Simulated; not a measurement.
# KNbO3 (P4mm): notebook

One crystal, KNbO3, is run at these levels: PBEsol+U; tasks: electrostatic potential.

Program: an electronic-structure code. These are calculated values, not measurements. Logs are shortened: lines on timing, memory, paths and dates and some standing lists are left out, and cuts for length are marked.

### 1 Starting point

It takes space group P4mm (No. 99, tetragonal). The conventional cell has a = 3.996 Å, b = 3.996 Å, c = 4.063 Å, α = 90.00°, β = 90.00°, γ = 90.00°. Nb (site symmetry 4mm) has 5 O at 1.85 to 2.00 Å as nearest neighbours. Around K (site symmetry 4mm) lie 12 O at 2.79 to 2.91 Å. O (site symmetry 2mm) has 2 Nb at 2.00 Å as nearest neighbours. O (site symmetry 4mm) is surrounded by 1 Nb at 1.85 Å.

Measurements of this composition are mostly on another form, of space group No. 38.

### 2 Electrostatic potential, PBEsol+U, spin-orbit coupling, no magnetisation

Input file input.yaml:

```yaml
crystal:
  lattice: { a: 3.996, b: 3.996, c: 4.063, alpha: 90.0, beta: 90.0, gamma: 90.0 }
  space_group: 99
  reduce_to_primitive: true
  atoms:
    - { symbol: Nb, wyckoff: "1b", position: [0.5, 0.5, 0.5] }
    - { symbol: K, wyckoff: "1a", position: [0.0, 0.0, 0.018] }
    - { symbol: O, wyckoff: "2c", position: [0.0, 0.5, 0.54] }
    - { symbol: O, wyckoff: "1b", position: [0.5, 0.5, 0.044] }
hamiltonian:
  xc: pbesol
  pseudopotentials: { kind: paw_fr }
  hubbard: { sites: [{ species: Nb, l: d, u_eff: 5.0 }] }
magnetization:
  noncollinear: true
  spin_orbit: true
kpoints:
  mp_grid: { grid: [7, 7, 7] }
scf:
  occupations: { method: methfessel_paxton, width: 0.1 }
output:
  forces: true
  stress: true
  eigenvalues: true
  write_density: true
  write_potential: true
  elf: true
  volumetric_format: npy
```

Potentials or basis: built-in PAW.

On the command line:

```
dft run input.yaml --threads 2 --pin off --max-ram 5120MiB --backend cpu --events-out ev --progress --plain --runs-dir out
```

Log:

```text
Warning: RAYON_NUM_THREADS=2 ignored (pool sized by the plan → 2); use --threads N
crystal.space_group: 99 is read as P4mm: the typed cell holds Nb1K1O3 (Nb 1b, K 1a, O 2c, O 1b). Least distances (Å): Nb–Nb 3.996, Nb–K 3.438, Nb–O 1.853, K–K 3.996, K–O 2.786, O–O 2.826
crystal.space_group generates its sites in this order, which a site index counts, at these fractional coordinates of the primitive cell where crystal.reduce_to_primitive is true, and else of the cell that is read (crystal.supercell repeats the list replica by replica, and crystal.defects acts on that): 0: Nb [0.500000, 0.500000, 0.500000]; 1: K [0.000000, 0.000000, 0.018000]; 2: O [0.000000, 0.500000, 0.540000]; 3: O [0.500000, 0.000000, 0.540000]; 4: O [0.500000, 0.500000, 0.044000];
Nb: projections on atomic orbitals take those of the free atom [Ar 3d10] 4s2 4p6 4d4 5s1, of charge +0.00 (hamiltonian.pseudopotentials.projection_atoms); the dataset's partial waves leave at most 2.8e-8 of an orbital's norm unspanned inside its sphere
K: projections on atomic orbitals take those of the free atom [Ne] 3s2 3p6 4s1, of charge +0.00 (hamiltonian.pseudopotentials.projection_atoms); the dataset's partial waves leave at most 5.3e-11 of an orbital's norm unspanned inside its sphere
O: projections on atomic orbitals take those of the free atom [He] 2s2 2p4, of charge +0.00 (hamiltonian.pseudopotentials.projection_atoms); the dataset's partial waves leave at most 1.5e-11 of an orbital's norm unspanned inside its sphere
Engine: dft, x86_64-unknown-linux-gnu
Pseudopotentials: kind: paw_fr
Pseudopotential: Nb, paw_fr, valence charge 13, recommended cutoff 420 eV (normal), Nb.paw#standard-fr
Pseudopotential: K, paw_fr, valence charge 9, recommended cutoff 420 eV (normal), K.paw#standard-fr
Pseudopotential: O, paw_fr, valence charge 6, recommended cutoff 420 eV (normal), O.paw#standard-fr
Functional definition: PBEsol
  exchange = pbesol_x
  correlation = pbesol_c
non-collinear run that drives no moment, with spin-orbit: no starting moment large enough to seed its density (crystal.atoms[].spin), no starting occupations that ask for one, no magnetisation constraint and no magnetic field, so the semilocal B_xc is pinned to zero
Crystal: 5 atoms, lattice volume = 64.878 Å³
Basis set: ecut = 420 eV, 1277 PW (Γ), exchange–correlation on 54×54×60 points (8 copies of the dense FFT grid, shifted against one another)
Bands: 50, of which v1, the nominal top of the filled ones, is band 40 counted from 1 (39 counted from 0)
Symmetry: 8 space group operations + 8 with time reversal
Magnetic group: BNS 99.164 (UNI 824), of the structure as read, at distance tolerance 4.0e-5 Å
k-points: 40 of 343 (time reversal used)
Projection manifold: j_resolved (fully-relativistic pseudo-atomic orbitals)
Non-local potential: Nb, projectors of the file, l = 0: 3, l = 1: 4, l = 2: 4, l = 3: 2
Non-local potential: K, projectors of the file, l = 0: 3, l = 1: 4, l = 2: 4
Non-local potential: O, projectors of the file, l = 0: 2, l = 1: 4, l = 2: 2
PAW form: soft (Blöchl's): semilocal exchange-correlation on the pseudo side does not see the compensation charge
PAW frozen core: Nb, regenerated for the run's functional, and the local potential with it (the file was generated under x = pbe(κ = 0.804, μ = 0.2195149727645171), c = pbe(β = 0.06672455060314922))
PAW frozen core: K, regenerated for the run's functional, and the local potential with it (the file was generated under x = pbe(κ = 0.804, μ = 0.2195149727645171), c = pbe(β = 0.06672455060314922))
PAW frozen core: O, regenerated for the run's functional, and the local potential with it (the file was generated under x = pbe(κ = 0.804, μ = 0.2195149727645171), c = pbe(β = 0.06672455060314922))
PAW one-centre angular grid: Nb, 590 points (default); XC on 64 Gauss nodes
PAW one-centre angular grid: K, 110 points (default); XC on 64 Gauss nodes
PAW one-centre angular grid: O, 110 points (default); XC on 64 Gauss nodes
Initial density: superposition of atomic densities (chi_scale 0.1, normalization cell, long waves kept (reshape's long-wave potential 0.00 eV rms))
Initial wavefunctions: pseudopotential atomic-orbital guess
Functional: x = pbesol(κ = 0.804, μ = 0.12345679012345678), c = pbesol(β = 0.046)
SCF iter   1: F=—  HF=-7696.446881 eV  |F-HF|=—  |Δ(HF+E_count)|=         —  Δρ=7.69e-2  dr2=5.48e0  dr2_m=0.00e0 (ungated)  ethr=3.10e-3  |M|=0.00e0 ∫|m|=0.00e0 μB  |m|>n=0.0e0 m-floor=0.0e0 τ_xc=0.0e0  β_m=0.30  ⟨swp⟩=8.6  Hψ=10222  notcnv=0
preconditioner: auto → Resta (q_TF=auto, 2.517 Å⁻¹)  ε∞=4.4  [insulator: Δε(μ)=3.565 eV  Ē_g=13.776 eV  σ=0.100 eV  W_gap=1.00  n_scr=18 (ndim 8)  ℏωp=25.3 eV  f_vac=0.000  D(μ)=-0.00/eV (n_scr^D=0)  ε∞_Penn≈4.4]
spin=Noncollinear: Resta preconditioning applied to the charge; magnetization (m_x, m_y, m_z) channels mix plain (no charge-response kernel on spin).
SCF iter   2: F=—  HF=-7695.631423 eV  |F-HF|=—  |Δ(HF+E_count)|=   8.15e-1  S|Δr|=    0.00e0  Δρ=5.10e-2  dr2=2.21e0  dr2_m=0.00e0 (ungated)  ethr=3.10e-3  |M|=0.00e0 ∫|m|=0.00e0 μB  |m|>n=0.0e0 m-floor=0.0e0 τ_xc=0.0e0  β_m=0.51  ⟨swp⟩=2.9  Hψ=3497  notcnv=0  defer=158
SCF iter   3: F=—  HF=-7695.029136 eV  |F-HF|=—  |Δ(HF+E_count)|=   6.02e-1  S|Δr|=    0.00e0  Δρ=1.47e-2  dr2=1.62e-1  dr2_m=0.00e0 (ungated)  ethr=3.10e-3  |M|=0.00e0 ∫|m|=0.00e0 μB  |m|>n=0.0e0 m-floor=0.0e0 τ_xc=0.0e0  β_m=0.58  ⟨swp⟩=3.0  Hψ=3595  notcnv=0  defer=158
SCF iter   4: F=—  HF=-7694.991238 eV  |F-HF|=—  |Δ(HF+E_count)|=   3.79e-2  S|Δr|=    0.00e0  Δρ=5.88e-3  dr2=2.01e-2  dr2_m=0.00e0 (ungated)  ethr=4.06e-4  |M|=0.00e0 ∫|m|=0.00e0 μB  |m|>n=0.0e0 m-floor=0.0e0 τ_xc=0.0e0  β_m=0.79  ⟨swp⟩=2.6  Hψ=3571  notcnv=0  defer=130
SCF iter   5: F=—  HF=-7694.990033 eV  |F-HF|=—  |Δ(HF+E_count)|=   1.20e-3  S|Δr|=    0.00e0  Δρ=2.09e-3  dr2=3.68e-3  dr2_m=0.00e0 (ungated)  ethr=5.02e-5  |M|=0.00e0 ∫|m|=0.00e0 μB  |m|>n=0.0e0 m-floor=0.0e0 τ_xc=0.0e0  β_m=0.83  ⟨swp⟩=2.0  Hψ=3764  notcnv=0  defer=130
SCF iter   6: F=—  HF=-7694.989408 eV  |F-HF|=—  |Δ(HF+E_count)|=   6.25e-4  S|Δr|=    0.00e0  Δρ=6.36e-4  dr2=2.20e-4  dr2_m=0.00e0 (ungated)  ethr=9.20e-6  |M|=0.00e0 ∫|m|=0.00e0 μB  |m|>n=0.0e0 m-floor=0.0e0 τ_xc=0.0e0  β_m=0.83  ⟨swp⟩=2.4  Hψ=3163  notcnv=0  defer=130
SCF iter   7: F=—  HF=-7694.989430 eV  |F-HF|=—  |Δ(HF+E_count)|=   2.15e-5  S|Δr|=    0.00e0  Δρ=5.27e-4  dr2=1.64e-4  dr2_m=0.00e0 (ungated)  ethr=5.50e-7  |M|=0.00e0 ∫|m|=0.00e0 μB  |m|>n=0.0e0 m-floor=0.0e0 τ_xc=0.0e0  β_m=0.65  ⟨swp⟩=2.0  Hψ=3070  notcnv=0  defer=130
SCF iter   8: F=—  HF=-7694.989400 eV  |F-HF|=—  |Δ(HF+E_count)|=   3.00e-5  S|Δr|=    0.00e0  Δρ=1.30e-4  dr2=1.28e-5  dr2_m=0.00e0 (ungated)  ethr=4.10e-7  |M|=0.00e0 ∫|m|=0.00e0 μB  |m|>n=0.0e0 m-floor=0.0e0 τ_xc=0.0e0  β_m=0.83  ⟨swp⟩=2.0  Hψ=2527  notcnv=0  defer=130
SCF iter   9: F=—  HF=-7694.989398 eV  |F-HF|=—  |Δ(HF+E_count)|=   1.80e-6  S|Δr|=    0.00e0  Δρ=1.63e-5  dr2=1.63e-7  dr2_m=0.00e0 (ungated)  ethr=3.21e-8  |M|=0.00e0 ∫|m|=0.00e0 μB  |m|>n=0.0e0 m-floor=0.0e0 τ_xc=0.0e0  β_m=0.89  ⟨swp⟩=2.2  Hψ=3002  notcnv=0  defer=130
SCF iter  10: F=-7694.989398 eV  HF=-7694.989398 eV  |F-HF|=5.46e-12  |Δ(HF+E_count)|=   2.42e-8  S|Δr|=    0.00e0  Δρ=2.38e-6  dr2=3.35e-9  dr2_m=0.00e0 (ungated)  ethr=2.50e-10  |M|=0.00e0 ∫|m|=0.00e0 μB  |m|>n=0.0e0 m-floor=0.0e0 τ_xc=0.0e0  ⟨swp⟩=19.0  Hψ=14159  notcnv=0
SCF 1 converged in 10 iterations: F = -7694.989398 eV  dr2 = 3.35e-9
SCF converged after 10 iterations
Stability not checked: this state was not tested for a lower state beside it, because cold or Methfessel-Paxton smearing, or corrected tetrahedra, fill the levels in a way that the test cannot read (fill_not_monotonic; see scf.lower_state_search)
Magnetization: |M| = 0.0000 μB,  M = (+0.0000, +0.0000, +0.0000) μB
Absolute magnetization: 0.0000 μB (∫|m|)
  site 0: m = (+0.0000, +0.0000, +0.0000) μB, |m| = 0.0000 μB  (R = 0.76 Å)
  site 1: m = (+0.0000, +0.0000, +0.0000) μB, |m| = 0.0000 μB  (R = 1.15 Å)
  site 2: m = (+0.0000, +0.0000, +0.0000) μB, |m| = 0.0000 μB  (R = 0.83 Å)
  site 3: m = (+0.0000, +0.0000, +0.0000) μB, |m| = 0.0000 μB  (R = 0.83 Å)
  site 4: m = (+0.0000, +0.0000, +0.0000) μB, |m| = 0.0000 μB  (R = 0.76 Å)
Free energy (F): -7694.989398 eV
Harris-Foulkes:  -7694.989398 eV  (|F-HF|=5.46e-12)
Internal energy: -7694.989398 eV  (E = F + TS)
E sigma→0 (E₀):  -7694.989398 eV
Fermi energy:    9.407503 eV
Step filling:    the computed levels leave a gap of 2.1558 eV = 21.6 smearing widths at the electron count; against every level under it full and every level over it empty, smearing changes F+E_penalty+E_count by +1.89e-51 meV and its σ→0 estimate by -1.08e-49 meV
--- Per-component energies (eV) ---
  E_band       = -230.291188
  E_kinetic    = 1172.342436
  E_local      = -2397.721942  (includes V_loc(G=0)·N_el)
  E_nonlocal   = 272.733741
  E_hartree    = 809.975916
  E_xc         = -527.551880
  E_vxc        = -657.954758  (∫ρ·V_xc dr)
  E_hubbard    = 5.222383  (on-site DFT+U / exact-exchange correction)
  E_vhub       = 2.929694  (the Hubbard potential's part of the band-sum identity)
  E_paw        = -4235.262430  (= ΣΔE_a)
  E_vpaw       = -242.579956  (= ΣTr[D̂ρ^β])
  E_aug_tail   = 0.007326  (compensation charges beyond the density's cutoff)
  E_ewald      = -2795.138623
  E_core_change = 0.403675  (= ΣΔE_core)
  E_smearing   = 0.000000  (= −TS)
  E_closure    = -0.000000  (closes the sum)
  Σ components = -7694.989398   (vs F -7694.989398, Δ=0.00e0)
--- Hubbard shell moments (per corrected site; Tr N, ν in electrons; μ in μ_B) ---
  shell 0: Tr N=3.0060  μ_S=(-0.0000, +0.0000, +0.0000)  μ_L=(-0.0000, -0.0000, -0.0000)  μ=(-0.0000, -0.0000, -0.0000)  ν=0.0086 (axis n/a)
--- Forces (eV/Å), atoms counted from 1 ---
  atom   1  Nb     0.00000000     0.00000000     0.43026019
  atom   2  K     -0.00000000    -0.00000000    -0.05957049
  atom   3  O      0.00000000    -0.00000000    -0.04911069
  atom   4  O     -0.00000000     0.00000000    -0.04911069
  atom   5  O     -0.00000000    -0.00000000    -0.27247324
  max |Σ_I F_I| component: 4.91e-6 eV/Å
--- Stress (GPa, compression-positive) ---
       -2.111810       0.000000       0.000000
        0.000000      -2.111810       0.000000
        0.000000       0.000000       0.559205
  P = ⅓ Tr σ = -1.2215 GPa (-12.215 kbar)
--- Band table (eV; the first three rows and the last of 40) ---
  k-point 0: bands = ["-47.2276", "-47.2276", "-24.7818", "-24.7818", "-22.7140", "-22.7140", "-22.6284", "-22.6284", "-18.9556", "-18.9556", "-8.7916", "-8.7916", "-8.1805", "-8.1805", "-8.1314", "-8.1314", "-2.7508", "-2.7508", "-2.4903", "-2.4903", "-2.4884", "-2.4884", "5.8209", "5.8209", "6.0285", "6.0285", "6.0450", "6.0450", "6.8053", "6.8053", "6.8294", "6.8294", "7.1954", "7.1954", "7.2767", "7.2767", "7.4977", "7.4977", "7.5364", "7.5364", "10.4799", "10.4799", "10.9417", "10.9417", "11.0381", "11.0381", "13.7741", "13.7741", "13.8853", "13.8853"]
  k-point 1: bands = ["-47.2272", "-47.2272", "-24.7867", "-24.7867", "-22.7277", "-22.7277", "-22.6277", "-22.6277", "-18.9509", "-18.9509", "-8.7388", "-8.7388", "-8.1284", "-8.1284", "-8.1048", "-8.1048", "-2.7362", "-2.7362", "-2.4805", "-2.4805", "-2.4686", "-2.4686", "5.3823", "5.3823", "5.8593", "5.8593", "5.9705", "5.9705", "6.6403", "6.6403", "6.6768", "6.6768", "6.9648", "6.9648", "7.1090", "7.1090", "7.5000", "7.5000", "7.5461", "7.5461", "10.5009", "10.5009", "11.3005", "11.3005", "11.3926", "11.3926", "13.7801", "13.7801", "14.5369", "14.5369"]
  k-point 2: bands = ["-47.2256", "-47.2256", "-24.7979", "-24.7979", "-22.7583", "-22.7583", "-22.6259", "-22.6259", "-18.9404", "-18.9404", "-8.6786", "-8.6786", "-8.1216", "-8.1216", "-7.8554", "-7.8554", "-2.7058", "-2.7058", "-2.4628", "-2.4628", "-2.4170", "-2.4170", "4.1913", "4.1913", "5.6896", "5.6896", "5.7767", "5.7767", "6.3753", "6.3753", "6.4464", "6.4464", "6.5455", "6.5455", "6.9236", "6.9236", "7.4870", "7.4870", "7.5432", "7.5432", "10.5448", "10.5448", "12.0863", "12.0863", "12.1766", "12.1766", "13.7944", "13.7944", "15.4566", "15.4566"]
  k-point 39: bands = ["-47.2225", "-47.2225", "-24.8569", "-24.8556", "-22.8196", "-22.8174", "-22.7482", "-22.7482", "-18.9017", "-18.9017", "-7.6306", "-7.6186", "-7.4367", "-7.4279", "-7.3596", "-7.3585", "-2.9233", "-2.9110", "-2.6875", "-2.6846", "-2.6600", "-2.6449", "3.2585", "3.2621", "3.2847", "3.2867", "3.8102", "3.8118", "4.6407", "4.6438", "4.7066", "4.7096", "4.7320", "4.7345", "8.0836", "8.0837", "8.1155", "8.1160", "8.3227", "8.3241", "13.5012", "13.5224", "13.5578", "13.5607", "13.6735", "13.6923", "16.7916", "16.8172", "17.1436", "17.1528"]
Occupation matrices written to <dir>
```

Run time: 20 s. Hardware: 2 threads of Intel Xeon Platinum 8488C (Sapphire Rapids), shared host; peak memory 0.79 GiB.

What came out:

- Free energy: -7694.9894 eV
- Pressure: -1.2 GPa
- Largest force: 0.430 eV/Å
- Band gap on the k mesh: 2.16 eV, indirect (least direct gap 2.94 eV)

Forces on the atoms (eV/Å):
```
Nb   0.000  0.000  0.430
K    0.000  0.000 -0.060
O    0.000  0.000 -0.049
O    0.000  0.000 -0.049
O    0.000  0.000 -0.272
```

Stress tensor (GPa, compression positive):
```
-2.11  0.00  0.00
 0.00 -2.11  0.00
 0.00  0.00  0.56
```

Caveat: odd divisions of the mesh miss points on the zone boundary, where band edges often lie, so the gap on the mesh can be too wide; the pressure holds a Pulay correction of +0.6 GPa for the finite cutoff; the PAW data sets come from PBE, with cores solved anew for the run's functional, which leaves a small shift of forces and pressure. A k mesh can miss the band edges.

(Part 1 of 2 ends here.)
